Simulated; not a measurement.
# ScSi: the cost of one run

Method: DFT PBE, scalar-relativistic, plane waves, PAW.

## Step 1: Starting point

It takes space group Cmcm (No. 63, orthorhombic). The conventional cell has a = 3.994 Å, b = 9.907 Å, c = 3.667 Å, α = 90.00°, β = 90.00°, γ = 90.00°. Sc (site symmetry m2m) has 7 Si at 2.77 to 2.95 Å as nearest neighbours. Si (site symmetry m2m) has 2 Si at 2.43 Å and 7 Sc at 2.77 to 2.95 Å as nearest neighbours.

Structure file:

```cif
data_structure
_symmetry_space_group_name_H-M 'Cmcm'
_symmetry_Int_Tables_number 63
_cell_length_a 3.9939
_cell_length_b 9.9070
_cell_length_c 3.6674
_cell_angle_alpha 90.000
_cell_angle_beta 90.000
_cell_angle_gamma 90.000
_cell_volume 145.11
loop_
_atom_site_label
_atom_site_type_symbol
_atom_site_symmetry_multiplicity
_atom_site_Wyckoff_symbol
_atom_site_fract_x
_atom_site_fract_y
_atom_site_fract_z
_atom_site_occupancy
Sc1 Sc 4 c 0.50000 0.36079 0.75000 1
Si1 Si 4 c 0.50000 0.08056 0.75000 1
```

The structure comes from the Materials Project (structure only).

## Step 2: A change within the space group

What differs from the listed cell: strain xx, yy, zz, yz, xz, xy = -1.1, -0.6, -3.8, +0.0, +0.0, +0.0 %; atoms moved by 0.15 Å root mean square, at most 0.18 Å.

File input.yaml:

```yaml
crystal:
  lattice:
    - [1.9749920203, -4.9247616025, 0.0]
    - [1.9749920203, 4.9247616025, 0.0]
    - [0.0, 0.0, 3.5266188526]
  atoms:
    - { symbol: Sc, position: [0.1568923888, 0.8431076112, 0.25] }
    - { symbol: Sc, position: [0.8431076112, 0.1568923888, 0.75] }
    - { symbol: Si, position: [0.4315074236, 0.5684925764, 0.25] }
    - { symbol: Si, position: [0.5684925764, 0.4315074236, 0.75] }
basis:
  ecutwfc: 420
kpoints:
  mp_grid: { grid: [12, 12, 12] }
hamiltonian:
  xc: pbe
scf:
  occupations: { method: gaussian, width: 0.1 }
output:
  forces: true
  stress: true
  eigenvalues: true
```

Run with:

```bash
$ dft run input.yaml --threads 1 --pin off --max-ram 1331MiB --backend cpu --events-out ev --progress --plain --runs-dir out
```

What time and memory should one allow on 1 thread of an Arm CPU, shared host?

About 19 s, with a peak of 0.56 GiB.
